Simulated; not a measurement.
MgO2: random displacements

Computed with an electronic-structure code, DFT r2SCAN, scalar-relativistic, plane waves, PAW. The runs took a 500 eV cutoff, a Γ-centred 6×6×6 mesh and Gaussian smearing (0.05 eV). No spin polarisation. Energies are free energies at this smearing, counted from the undisturbed cell; pressure is positive in compression.

Reference structure (as given, not relaxed at this level, and it needn't be the usual structure):

```
Mg O
1.0
    -3.20952   -1.85302    3.49398
     3.20952   -1.85302    3.49398
     0.00000    3.70604    3.49398
Mg O
4 8
Direct
  0.00000 0.00000 0.00000
  0.50000 0.50000 0.00000
  0.50000 0.00000 0.50000
  0.00000 0.50000 0.50000
  0.42879 0.42879 0.42879
  0.92879 0.92879 0.42879
  0.92879 0.42879 0.92879
  0.42879 0.92879 0.92879
  0.57121 0.57121 0.57121
  0.07121 0.07121 0.57121
  0.07121 0.57121 0.07121
  0.57121 0.07121 0.07121
```

The atoms are displaced (Å, in the unstrained cell):

```
atom ux uy uz
 Mg1  -0.049   0.532  -0.157
 Mg2  -0.202  -0.361  -0.011
 Mg3   0.054   0.234   0.011
 Mg4   0.067  -0.223   0.095
  O5   0.540  -0.342  -0.001
  O6   0.163   0.378  -0.160
  O7   0.020   0.340  -0.098
  O8   0.173   0.115   0.102
  O9  -0.561   0.225   0.036
 O10   0.014  -0.467   0.072
 O11  -0.366  -0.345  -0.099
 O12   0.148  -0.086   0.210
```

The cell is not strained.

(1) What are the energy change, the stress and the forces?

Results:

(1) ΔE = 765.6 meV/atom; stress (xx, yy, zz, yz, xz, xy; compression positive) (21.03, 14.43, -13.60, 7.45, -7.50, 4.23) GPa; gap on the mesh 0.66 eV.
```tsv
atom	Fx (eV/Å)	Fy	Fz
Mg1	0.14	-2.99	1.13
Mg2	6.96	7.44	1.74
Mg3	0.16	-0.66	0.32
Mg4	-1.19	3.17	-1.88
O5	-3.42	-0.68	3.09
O6	-1.02	-1.44	2.88
O7	-5.78	-2.59	5.76
O8	-0.19	-0.71	1.15
O9	0.95	-6.94	-6.00
O10	1.51	1.41	-2.73
O11	3.26	1.73	-1.66
O12	-1.37	2.26	-3.80
```

Cost: 1 run of about 1.2 core-minutes, on Intel Xeon 6975P-C (Granite Rapids) (shared hosts).